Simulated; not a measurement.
# AgI (P1): convergence with n extra bands

Aim: find how far n extra bands must go before the results for AgI settle, at PBE. This setting moves, with any that are tied to it; all else stays.

All numbers are computed with an electronic-structure code; they aren't measurements. Logs are shortened: lines on timing, memory, paths and dates and some standing lists are left out, and cuts for length are marked.

## Step 1: The cell of the first run

The typed cell holds 2 atoms: a = 4.577 Å, b = 4.577 Å, c = 4.577 Å, α = 60.00°, β = 60.00°, γ = 60.00°.

The cell isn't the ideal one: atoms moved at random, drawn with an rms of 0.02 Å.

## Step 2: With n extra bands 1

File input.yaml:

```yaml
crystal:
  lattice:
    - [0.0, 3.2365, 3.2365]
    - [3.2365, 0.0, 3.2365]
    - [3.2365, 3.2365, 0.0]
  atoms:
    - { symbol: I, position: [0.75044, 0.750217, 0.750107] }
    - { symbol: Ag, position: [0.000136, -0.004627, 0.001277] }
kpoints:
  mp_grid: { grid: [4, 4, 4] }
scf:
  occupations: { method: fermi_dirac, width: 0.05 }
  n_extra_bands: 1
hamiltonian:
  xc: pbe
  pseudopotentials: { kind: all_electron, lapw: { basis_error: 0.001 } }
output:
  forces: true
  stress: true
  eigenvalues: true
```

Potentials or basis: all-electron LAPW, scalar-relativistic.

Started as:

```console
> dft run input.yaml --threads 1 --pin off --max-ram 3072MiB --backend cpu --events-out ev --progress --plain --runs-dir out
```

Wall time 22 s (1 thread of Intel Xeon at 2.50GHz (Skylake/Cascade Lake), shared host); peak memory 0.34 GiB.

What came out:

* Free energy: -338298.6781 eV
* Pressure: 2.4 GPa
* Largest force: 0.052 eV/Å
* Band gap on the k mesh: 1.32 eV, direct

## Step 3: With n extra bands 2

input.yaml: that of step 2 with these lines changed.

```diff
@@ -12,3 +12,3 @@
   occupations: { method: fermi_dirac, width: 0.05 }
-  n_extra_bands: 1
+  n_extra_bands: 2
 hamiltonian:
```

Potentials or basis: all-electron LAPW, scalar-relativistic.

Started as:

```console
> dft run input.yaml --threads 1 --pin off --max-ram 3072MiB --backend cpu --events-out ev --progress --plain --runs-dir out
```

Wall time 27 s (1 thread of Intel Xeon at 2.50GHz (Skylake/Cascade Lake), shared host); peak memory 0.35 GiB.

Results:

| Property | Result |
| --- | --- |
| Free energy | -338298.6781 eV |
| Pressure | 2.4 GPa |
| Largest force | 0.052 eV/Å |
| Band gap on the k mesh | 1.32 eV, direct |

## Step 4: With n extra bands 4

input.yaml: that of step 3 with these lines changed.

```diff
@@ -12,3 +12,3 @@
   occupations: { method: fermi_dirac, width: 0.05 }
-  n_extra_bands: 2
+  n_extra_bands: 4
 hamiltonian:
```

Started as:

```console
> dft run input.yaml --threads 1 --pin off --max-ram 3072MiB --backend cpu --events-out ev --progress --plain --runs-dir out
```

Run time: 23 s. Hardware: 1 thread of Intel Xeon at 2.50GHz (Skylake/Cascade Lake), shared host; peak memory 0.35 GiB.

Results:

| Item | Value |
| --- | --- |
| Free energy | -338298.6781 eV |
| Pressure | 2.4 GPa |
| Largest force | 0.052 eV/Å |
| Band gap on the k mesh | 1.32 eV, direct |

## Step 5: With n extra bands 8

input.yaml: that of step 4 with these lines changed.

```diff
@@ -12,3 +12,3 @@
   occupations: { method: fermi_dirac, width: 0.05 }
-  n_extra_bands: 4
+  n_extra_bands: 8
 hamiltonian:
```

Started as:

```console
> dft run input.yaml --threads 1 --pin off --max-ram 3072MiB --backend cpu --events-out ev --progress --plain --runs-dir out
```

It took 25 s on 1 thread of Intel Xeon at 2.50GHz (Skylake/Cascade Lake), shared host; peak memory 0.36 GiB.

Results:

| Property | Result |
| --- | --- |
| Free energy | -338298.6781 eV |
| Pressure | 2.4 GPa |
| Largest force | 0.052 eV/Å |
| Band gap on the k mesh | 1.32 eV, direct |

## Step 6: With n extra bands 16

input.yaml: that of step 5 with these lines changed.

```diff
@@ -12,3 +12,3 @@
   occupations: { method: fermi_dirac, width: 0.05 }
-  n_extra_bands: 8
+  n_extra_bands: 16
 hamiltonian:
```

Potentials or basis: all-electron LAPW, scalar-relativistic.

Started as:

```console
> dft run input.yaml --threads 1 --pin off --max-ram 3072MiB --backend cpu --events-out ev --progress --plain --runs-dir out
```

Run time: 38 s. Hardware: 1 thread of Intel Xeon at 2.50GHz (Skylake/Cascade Lake), shared host; peak memory 0.37 GiB.

It converged, with:

* Free energy: -338298.6781 eV
* Pressure: 2.4 GPa
* Largest force: 0.052 eV/Å
* Band gap on the k mesh: 1.32 eV, direct

## Step 7: With n extra bands 32

input.yaml: that of step 6 with these lines changed.

```diff
@@ -12,3 +12,3 @@
   occupations: { method: fermi_dirac, width: 0.05 }
-  n_extra_bands: 16
+  n_extra_bands: 32
 hamiltonian:
```

Potentials or basis: all-electron LAPW, scalar-relativistic.

Started as:

```console
> dft run input.yaml --threads 1 --pin off --max-ram 3072MiB --backend cpu --events-out ev --progress --plain --runs-dir out
```

What it wrote:

```text
Warning: RAYON_NUM_THREADS=1 ignored (pool sized by the plan → 1); use --threads N
LAPW: plane waves up to 8.165 Å⁻¹, error target 1.0e-3 eV per atom; small_component_spin mean_spin; Ag in spheres of 1.410 Å, 19 of its electrons in bands, Dirac shells []; I in spheres of 1.378 Å, 25 of its electrons in bands, Dirac shells [] (how accurate: hamiltonian.pseudopotentials.lapw.basis_error, Limitations)
scf.n_extra_bands = 32 over 22 filled bands (N_el = 44.0): the run solves 54 bands
Engine: dft, x86_64-unknown-linux-gnu
Pseudopotentials: kind: all_electron
Pseudopotential: I, LAPW, valence charge 25, lapw/all_electron/scalar/gaussian/I, Koelling and Harmon's equation, gaussian nucleus
Pseudopotential: Ag, LAPW, valence charge 19, lapw/all_electron/scalar/gaussian/Ag, Koelling and Harmon's equation, gaussian nucleus
Functional definition: PBE
  parameter kappa = 0.804
  parameter beta = 0.06672455060314922
  exchange = pbe_x(kappa = kappa, mu = beta*pi^2/3)
  correlation = pbe_c(beta = beta)
Crystal: 2 atoms, lattice volume = 67.804 Å³
Basis set: ecut = 253.96989621067985 eV, 609 PW (Γ), exchange–correlation at level 2
Bands: 54, of which v1, the nominal top of the filled ones, is band 22 counted from 1 (21 counted from 0)
Symmetry: 1 space group operations
Space group: P1 (ITA 1), of the structure as read, at distance tolerance 4.1e-5 Å
k-points: 36 of 64 (time reversal used)
Non-local potential: I, projectors of the file, none
Non-local potential: Ag, projectors of the file, none
Initial density: superposition of atomic densities (chi_scale 0.1, normalization cell, long waves kept (reshape's long-wave potential 0.00 eV rms))
Initial wavefunctions: plane waves of lowest kinetic energy (no species holds an atomic orbital)
Functional: x = pbe(κ = 0.804, μ = 0.2195149727645171), c = pbe(β = 0.06672455060314922)
iter 1 solved again at ethr=3.15e-4 eV; its pass at ethr=1.00e-1 eV (dr2=1.39e-1 eV) is discarded
SCF iter   1: F=—  HF=-338298.765682 eV  |F-HF|=—  |Δ(HF+E_count)|=         —  Δρ=1.14e-2  dr2=1.39e-1  ethr=3.15e-4  ⟨swp⟩=3.1  Hψ=12089  notcnv=0
preconditioner: auto → none  [insulator: Δε(μ)=1.177 eV  Ē_g=22.508 eV  σ=0.050 eV  W_gap=1.00  n_scr=14 (ndim 8)  ℏωp=19.1 eV  f_vac=0.247  D(μ)=0.00/eV (n_scr^D=0)  ε∞_Penn≈1.7]
SCF iter   2: F=—  HF=-338298.707741 eV  |F-HF|=—  |Δ(HF+E_count)|=   5.79e-2  Δρ=4.50e-3  dr2=1.95e-2  ethr=3.15e-4  ⟨swp⟩=3.0  Hψ=5672  notcnv=0
SCF iter   3: F=—  HF=-338298.677402 eV  |F-HF|=—  |Δ(HF+E_count)|=   3.03e-2  Δρ=2.89e-3  dr2=5.26e-3  ethr=4.43e-5  ⟨swp⟩=2.0  Hψ=4775  notcnv=0
iter 4 solved again at ethr=4.79e-7 eV; its pass at ethr=1.20e-5 eV (dr2=2.11e-4 eV) is discarded
SCF iter   4: F=—  HF=-338298.677951 eV  |F-HF|=—  |Δ(HF+E_count)|=         —  Δρ=5.37e-4  dr2=2.10e-4  ethr=4.79e-7  ⟨swp⟩=2.0  Hψ=7687  notcnv=0
the basis was enlarged: its passes take 99.5 KiB over the memory plan, 1 of 1 planned eigensolver slots
SCF iter   5: F=—  HF=-338298.678084 eV  |F-HF|=—  |Δ(HF+E_count)|=   1.33e-4  Δρ=8.04e-5  dr2=3.48e-6  ethr=4.78e-7  ⟨swp⟩=2.0  Hψ=4358  notcnv=0
SCF iter   6: F=—  HF=-338298.678092 eV  |F-HF|=—  |Δ(HF+E_count)|=   8.09e-6  Δρ=2.23e-5  dr2=3.65e-7  ethr=7.90e-9  ⟨swp⟩=3.0  Hψ=4418  notcnv=0
SCF iter   7: F=-338298.678093 eV  HF=-338298.678093 eV  |F-HF|=1.76e-8  |Δ(HF+E_count)|=   1.23e-6  Δρ=2.43e-6  dr2=4.73e-9  ethr=8.29e-10  ⟨swp⟩=3.0  Hψ=4527  notcnv=0
SCF 1 converged in 7 iterations: F = -338298.678093 eV  dr2 = 4.73e-9
SCF converged after 7 iterations
Free energy (F): -338298.678093 eV
Harris-Foulkes:  -338298.678093 eV  (|F-HF|=1.76e-8)
Internal energy: -338298.678093 eV  (E = F + TS)
E sigma→0 (E₀):  -338298.678093 eV
Entropy (-TS):   -0.000000 eV (-0.000 meV/atom)
Fermi energy:    8.980088 eV
--- Per-component energies (eV) ---
  E_band       = -1744.129872
  E_kinetic    = 356194.191528
  E_xc         = -9007.866856
  E_electrostatic = -685485.002765  (all electrons and nuclei)
  E_smearing   = -0.000000  (= −TS)
  E_closure    = 0.000000  (closes the sum)
  E_atoms      = -338293.963069  (free atoms, spherical and without spin; not in F)
  Σ components = -338298.678093   (vs F -338298.678093, Δ=0.00e0)
  Basis errors (estimates in eV, not in F): energy 4.5e-4 per atom: plane waves 4.0e-4 (2.3e-4 summed), levels above the bands 8.1e-253, relativity 3.3e-8, radial functions 4.6e-5, core shells 9.5e-7; eigenvalues (radial functions only) 1.8e-5; not estimated: angular momenta, meshes, grids; target (lapw.basis_error) 1.0e-3; muffin-tin radii Ag 1.410 Å, I 1.378 Å
--- Forces (eV/Å), atoms counted from 1 ---
  atom   1  I     -0.02994153     0.00496850    -0.04228103
  atom   2  Ag     0.02994006    -0.00496833     0.04227883
  max |Σ_I F_I| component: 2.20e-6 eV/Å
--- Stress (GPa, compression-positive) ---
        2.403122       0.189636      -0.025638
        0.189636       2.404981       0.134633
       -0.025638       0.134633       2.401229
  P = ⅓ Tr σ = 2.4031 GPa (24.031 kbar)
--- Band table (eV; the first three rows and the last of 36) ---
  k-point 0: bands = ["-166.7731", "-113.7662", "-113.7649", "-113.7630", "-82.3217", "-45.8387", "-45.8367", "-45.8341", "-36.5603", "-36.5594", "-36.5570", "-36.5548", "-36.5545", "-4.5783", "3.9771", "3.9965", "4.0260", "5.1634", "5.1637", "8.2695", "8.2859", "8.2957", "9.6203", "14.0286", "14.0315", "14.0350", "17.2010", "18.4413", "18.4428", "19.2867", "19.3035", "19.3121", "21.7242", "27.2898", "27.3168", "27.3337", "29.7475", "29.7607", "29.7811", "30.9986", "31.0290", "31.0502", "32.3416", "32.3431", "32.9704", "33.7345", "33.7399", "33.7432", "36.8828", "37.6101", "37.6505", "37.7057", "39.5169", "39.5346"]
  k-point 1: bands = ["-166.7731", "-113.7662", "-113.7649", "-113.7630", "-82.3217", "-45.8387", "-45.8368", "-45.8341", "-36.5603", "-36.5595", "-36.5570", "-36.5548", "-36.5545", "-4.4323", "3.9444", "4.0825", "4.1117", "5.1583", "5.1616", "6.5479", "7.9043", "7.9073", "10.8924", "14.0040", "14.4732", "14.5186", "17.5753", "17.5873", "17.6678", "20.4606", "22.0697", "22.0817", "24.3768", "24.3895", "24.4115", "25.0253", "27.5622", "29.3616", "29.3882", "31.3284", "31.3612", "31.5384", "31.8743", "31.8770", "32.9295", "33.9803", "34.7249", "34.7421", "35.9998", "36.0137", "36.8923", "36.8941", "38.4157", "38.4222"]
  k-point 2: bands = ["-166.7731", "-113.7662", "-113.7649", "-113.7630", "-82.3217", "-45.8388", "-45.8368", "-45.8342", "-36.5604", "-36.5595", "-36.5570", "-36.5548", "-36.5544", "-4.2773", "4.0675", "4.1744", "4.1906", "5.1895", "5.1981", "5.3115", "7.5294", "7.5544", "11.0407", "14.4858", "14.5591", "15.5215", "17.4745", "19.2320", "19.2768", "20.4462", "20.6819", "20.7011", "24.9655", "25.7827", "25.8148", "27.6355", "27.6489", "27.6698", "27.8481", "29.8931", "30.0259", "30.0454", "30.9472", "32.0480", "32.0539", "33.3865", "34.0762", "34.0980", "34.4532", "34.8396", "35.6493", "36.8349", "36.8635", "38.7402"]
  k-point 35: bands = ["-166.7731", "-113.7662", "-113.7649", "-113.7630", "-82.3217", "-45.8388", "-45.8368", "-45.8341", "-36.5606", "-36.5594", "-36.5570", "-36.5548", "-36.5544", "-4.2760", "4.0569", "4.1892", "4.2016", "5.1891", "5.1950", "5.3052", "7.5183", "7.5363", "11.0520", "14.5029", "14.5550", "15.5320", "17.4702", "19.2418", "19.2743", "20.4569", "20.6743", "20.6879", "24.9549", "25.8010", "25.8241", "27.6198", "27.6306", "27.6921", "27.8635", "29.9083", "30.0309", "30.0444", "30.9364", "32.0423", "32.0471", "33.3687", "34.0880", "34.1003", "34.4316", "34.8059", "35.6472", "36.8253", "36.8466", "38.7603"]
```

Wall time 45 s (1 thread of Intel Xeon at 2.50GHz (Skylake/Cascade Lake), shared host); peak memory 0.41 GiB.

Results:

```yaml
Free_energy: -338298.6781 eV
Pressure: 2.4 GPa
Largest_force: 0.052 eV/Å
Band_gap_on_the_k_mesh: 1.32 eV, direct
```

## Step 8: Summary

```csv
n extra bands,"energy less the tightest run, at zero smearing (meV/atom)",SCF cycles,CPU time (s),peak memory (GiB)
1,0.00,7,22,0.34
2,0.00,7,27,0.35
4,0.00,7,23,0.35
8,0.00,7,25,0.36
16,0.00,7,38,0.37
32,0.00,7,45,0.41
```

Against the tightest run, the energy stays within 1 meV/atom from 1 on. The tightest run that finished is the yardstick and may itself not be fully converged.

Caveats: all runs use coarse meshes; spin-orbit coupling is left out, which moves the levels of the heavy elements.
